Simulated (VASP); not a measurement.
# SrTe: equation of state with PBE

The system is SrTe.

```xyz
2
Lattice="4.0879 0.0000 0.0000 0.0000 4.0879 0.0000 0.0000 0.0000 4.0879" Properties=species:S:1:pos:R:3 pbc="T T T"
Te    2.0440    2.0440    2.0440
Sr    0.0000    0.0000    0.0000
```

The cell comes from a database or a generator and needn't be the stable form of this composition.

```yaml
Program: VASP 6.6.1
Task: equation of state
Functional: PBE
Potentials_or_basis: VASP PAW PBE potentials, release 64 (Te, Sr_sv)
Cutoff: 520 eV
k_mesh: 7 × 7 × 7
Occupations: fermi-dirac, width 0.05 eV
Spin: no spin polarisation
Further_INCAR_settings: ALGO = Normal; EDIFF = 1e-07; NBANDS = 15
```

```json
{
 "Equilibrium volume": "34.21 Å³/atom",
 "Bulk modulus": "35 GPa",
 "Pressure derivative of the bulk modulus": "4.2"
}
```

Energy against volume, from the lowest point:
```
volume (Å³/atom)  energy (meV/atom)
          32.107              16.00
          32.790               7.03
          33.474               1.82
          34.157               0.00
          34.840               1.23
          35.523               5.21
          36.206              11.66
```

All runs of the series together: 2 min on 1 thread of Intel(R) Xeon(R) Platinum 8488C (Sapphire Rapids), on a shared host.

Spin-orbit coupling is left out, which matters for the levels of Te.
